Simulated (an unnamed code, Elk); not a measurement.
## RbCl: density and ELF between two neighbours

```
CELL_PARAMETERS angstrom
3.74200 0.00000 0.00000
0.00000 3.74200 0.00000
0.00000 0.00000 3.74200
ATOMIC_POSITIONS crystal
Rb 0.00000 0.00000 0.00000
Cl 0.50000 0.50000 0.50000
```

Atom numbers follow the list: Rb1, Cl2.

Conventional cell: a = 3.742 Å, b = 3.742 Å, c = 3.742 Å, α = 90.00°, β = 90.00°, γ = 90.00°. Rb (atom 1) is surrounded by 8 Cl at 3.24 Å. Cl (atom 2) has 8 Rb at 3.24 Å as nearest neighbours.

The cell comes from COD entry 1011313, which wasn't checked; take it as a given geometry.

The calculation used Elk 11.2.3 with local patches, DFT, PBE, all-electron APW+lo, Dirac cores, scalar-relativistic bands.

Numerical set-up: a Γ-centred 6×6×6 k mesh, Fermi–Dirac smearing of 0.0272 eV, R·Kmax = 8 on the mean sphere radius, lmax = 10, no spin polarisation; local orbitals for empty d or f shells were added to the species files; the unnamed code's LAPW agrees with Elk's plain run of this crystal within 0.15 eV in the gap (where the two part, Elk's levels and gaps are left out).

The line runs from the nucleus of Rb1 to its nearest neighbour, Cl2 or a periodic image of it, 3.241 Å away.

Sphere radii: Rb 2.60, Cl 2.20 bohr.

The ELF can kink where the line crosses a sphere's surface.

Q: What are the place and value of the density minimum between the two nuclei?

A: 0.091 e/Å³, about 1.59 Å from Rb1, where the ELF is 0.05.

The profile (rows next to the minimum left out):

```json
{"x (Å)": "0.110", "density (e/Å³)": "463", "ELF": "0.40"}
{"x (Å)": "0.275", "density (e/Å³)": "67.5", "ELF": "0.77"}
{"x (Å)": "0.439", "density (e/Å³)": "8.37", "ELF": "0.26"}
{"x (Å)": "0.604", "density (e/Å³)": "2.84", "ELF": "0.38"}
{"x (Å)": "0.769", "density (e/Å³)": "1.59", "ELF": "0.78"}
{"x (Å)": "0.934", "density (e/Å³)": "0.822", "ELF": "0.83"}
{"x (Å)": "1.099", "density (e/Å³)": "0.398", "ELF": "0.70"}
{"x (Å)": "2.087", "density (e/Å³)": "0.323", "ELF": "0.77"}
{"x (Å)": "2.252", "density (e/Å³)": "0.584", "ELF": "0.85"}
{"x (Å)": "2.417", "density (e/Å³)": "1.02", "ELF": "0.86"}
{"x (Å)": "2.582", "density (e/Å³)": "1.62", "ELF": "0.76"}
{"x (Å)": "2.746", "density (e/Å³)": "2.31", "ELF": "0.16"}
{"x (Å)": "2.911", "density (e/Å³)": "9.69", "ELF": "0.40"}
{"x (Å)": "3.076", "density (e/Å³)": "107", "ELF": "0.82"}
```

Wall time of the runs with 2 atoms in the input: unnamed code, 7.9 s on one thread (processor not recorded). Some hosts were shared, so the times are rough. The unnamed code was a development build.
